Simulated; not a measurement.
**Hf2Si: how the energy converges with the cutoff**

Hf2Si, P1, a = 5.286 Å, b = 5.348 Å, c = 5.298 Å, α, β, γ = 104.8°, 103.6°, 121.1°. The program: PBE, PAW, cutoff varied, Γ-centred 8×8×6 mesh on 6 atoms, Gaussian smearing 0.10 eV; no spin polarisation. Single points at one geometry with displaced atoms, the cutoff alone changed; ΔE is the energy at zero smearing over the run at 600 eV. The runs up to 350 eV lie under the cutoff recommended for these PAW datasets.

| cutoff (eV) | ΔE (meV/atom) |
| --- | --- |
| 200 | 3827.09 |
| 250 | 651.14 |
| 300 | 63.83 |
| 350 | 4.78 |
| 420 | ? |

Problem. Assume ΔE falls exponentially with the cutoff, fit y = ln ΔE against x, the cutoff in eV, to the other rows, and predict the missing value.

Solution. y = 8.250, 6.479, 4.156, 1.564. Means x = 275.0, y = 5.1122; Σ(Δx)² = 12500, ΣΔxΔy = -559.5; the slope is their ratio. y = 17.42 − 0.04476 x, a factor of ten per 51 eV. At 420 eV this gives ΔE = 0.25 meV/atom. The run gave 0.88, a ratio of 0.28. Between neighbouring rows the decay runs from a factor of ten per 44 eV to one per 95 eV, so one exponential is only a rough guide. The fast fall gives way to a slow tail, so a fit to low cutoffs promises convergence too early.

8 further runs of this set didn't finish or converge.

Cost: 6 runs of about 7.3 core-minutes in all, on Intel Xeon Platinum 8488C (Sapphire Rapids) (shared hosts).